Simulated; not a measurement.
AgAu under changes of volume

One of the cells (17.522 Å³/atom); the others are scaled copies at fixed shape and fractional positions:

```xyz
2
Lattice="2.9352 0.0000 0.0000 -1.4676 2.5419 0.0000 0.0000 0.0000 4.6969" Properties=species:S:1:pos:R:3 pbc="T T T"
Au    1.4676    0.8473    0.0000
Ag    0.0000    0.0000    2.3485
```

The cell comes from a database or a generator and needn't be the stable form of this composition.

- Program: an electronic-structure code
- Functional: PBE0
- Potentials or basis: built-in PAW
- Cutoff: 420 eV (not typed: the program's choice for these potentials)
- k mesh: 6 × 6 × 4
- Occupations: fermi-dirac, width 0.05 eV
- Spin: no spin polarisation

| volume (Å³/atom) | energy over the lowest point (meV/atom) | pressure (GPa) |
| --- | --- | --- |
| 16.470 | ? | ? |
| 16.821 | 20.49 | 7.7 |
| 17.171 | 7.10 | 4.6 |
| 17.522 | 0.02 | 1.9 |
| 18.223 | 0.00 | -2.2 |
| 18.573 | 6.85 | -4.0 |

**Question.** What does the run at 16.470 Å³/atom give?

**Answer.** Energy over the lowest point 41.04 meV/atom; pressure 11.2 GPa.

Worked out: A Birch-Murnaghan fit of order 3 (a polynomial in V^(-2/3)) to the other rows has its minimum at 17.86 Å³/atom with B0 = V·E''(V) = 110 GPa and B' = 4.2 at fixed shape and positions, which overstates the stiffness. It gives 40.05 meV/atom at 16.470 Å³/atom, against the run's 41.04, and -dE/dV = 10.5 GPa, against 11.2.

Energies are extrapolated to zero smearing.

Caveats: all runs use coarse meshes; the PAW data sets come from PBE, with cores solved anew for the run's functional, which leaves a small shift of forces and pressure; the thresholds are loose for stress.

Run times: 6 timed runs behind this (PBE0 single point; inputs of 2 atoms) took 43 to 48 s of wall time each (median 45 s), on 2 threads of Intel Xeon at 2.5 GHz (Skylake/Cascade Lake). Launch command: `dft run input.yaml --threads 2 --pin off --max-ram 5632MiB --backend cpu --events-out ev --progress --plain --runs-dir out`. The hosts were shared with other jobs. The program was a development build.
